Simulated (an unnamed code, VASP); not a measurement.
## MgTe: VASP beside the unnamed code

```
Te Mg
1.0
     4.12826    0.00000    0.00000
    -2.06413    3.57518    0.00000
     0.00000    0.00000    6.72203
Te Mg
2 2
Direct
  0.66667 0.33333 0.75000
  0.33333 0.66667 0.25000
  0.00000 0.00000 0.00000
  0.00000 0.00000 0.50000
```

Change from the starting cell: volume scaled by 0.94.

Alike in both runs: task single point; functional PBE; k mesh 7 × 7 × 4; occupations fermi-dirac, width 0.05 eV; no spin polarisation.

```csv
,VASP,unnamed code
version,VASP 6.6.1,unnamed code
potentials or method,"VASP PAW PBE potentials, release 64 (Te, Mg)",unnamed-code PAW
plane-wave cutoff (eV),520,420
valence electrons in the cell,16,52
```

The unnamed code gave:

```
gap on the k mesh at the Fermi level (eV) : 1.07
least direct gap on the mesh (eV)         : 2.25
pressure (GPa)                            : 4.0
```

Estimate VASP's values.

gap on the k mesh at the Fermi level (eV): 1.05; least direct gap on the mesh (eV): 2.24; pressure (GPa): 3.9.

With one functional, cell and mesh, what is left measures potentials, basis and numerics. The two sets of potentials don't hold the same shells in valence.

Caveats: spin-orbit coupling is left out, which moves the levels of the heavy elements; an odd mesh through Γ misses points on the zone boundary, where band edges often lie (VASP); odd divisions of the mesh miss points on the zone boundary, where band edges often lie, so the gap on the mesh can be too wide (unnamed code).

Run times:

|  | VASP | unnamed code |
| --- | --- | --- |
| wall time | not given | 1.5 s |
| run on | 1 core | 2 threads |
| processor | Intel Xeon Platinum 8488C (Sapphire Rapids) | AMD EPYC 7B13 (Zen 3) |
| launch command | `mpirun -np 1 vasp_std > vasp.out` | `dft run input.yaml --threads 2 --pin off --max-ram 5120MiB --backend cpu --events-out ev --progress --plain --runs-dir out` |

Each time is that of a single run on a shared host, so it is rough. A time includes anything else that the run computed. The unnamed code was a development build.
